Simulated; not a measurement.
EuF2:

```
Eu F
1.0
     0.00000    2.89800    2.89800
     2.89800    0.00000    2.89800
     2.89800    2.89800    0.00000
Eu F
1 2
Direct
  0.00000 0.00000 0.00000
  0.75000 0.75000 0.75000
  0.25000 0.25000 0.25000
```

Base run:

```yaml
Program: an electronic-structure code
Functional: PBEsol
Potentials_or_basis: built-in PAW
Cutoff: "420 eV (not typed: the program's choice for these potentials)"
k_mesh: 8 × 8 × 8
Occupations: fermi-dirac, width 0.05 eV
Spin: collinear spin, ferromagnetic start
Starting_moments: "[7.0, 0.0, 0.0] μB"
Hubbard_terms: Eu f U = 6 eV
```

Its results: band gap on the k mesh 2.30 eV, indirect (least direct gap 2.44 eV); pressure 0.0 GPa; net moment 7.00 μB per cell; site moments Eu +6.76; F -0.01 μB.

Task: After a change of settings the same cell gave: band gap on the k mesh 0.42 eV, indirect (least direct gap 0.53 eV); pressure -0.7 GPa; net moment 7.00 μB per cell; site moments Eu +6.75; F -0.00 μB. Which change was it?
A. hubbard terms from Eu f U = 6 eV to Eu f U = 8 eV
B. hubbard terms from Eu f U = 6 eV to Eu f U = 2 eV
C. hubbard terms from Eu f U = 6 eV to none; hubbard projectors from ortho-atomic (the default) to none

Result: B.

Caveats: the magnetic or orbital state may not be the lowest; spin-orbit coupling is left out, which moves the levels of the heavy elements; a cell with one magnetic atom can't hold antiferromagnetic order, which such compounds often take; the PAW data sets come from PBE, with cores solved anew for the run's functional, which leaves a small shift of forces and pressure.

Wall times with 3 atoms in the input: PBEsol band structure, 5.9 s; PBEsol+U band structure (7 runs), 5.5 to 11 s each. They ran on 2 threads of Intel Xeon Platinum 8488C (Sapphire Rapids). Launch command: `dft run input.yaml --threads 2 --pin off --max-ram 5632MiB --backend cpu --events-out ev --progress --plain --runs-dir out`. Each time covers all that its run computed. The hosts were shared, and the program was a development build.
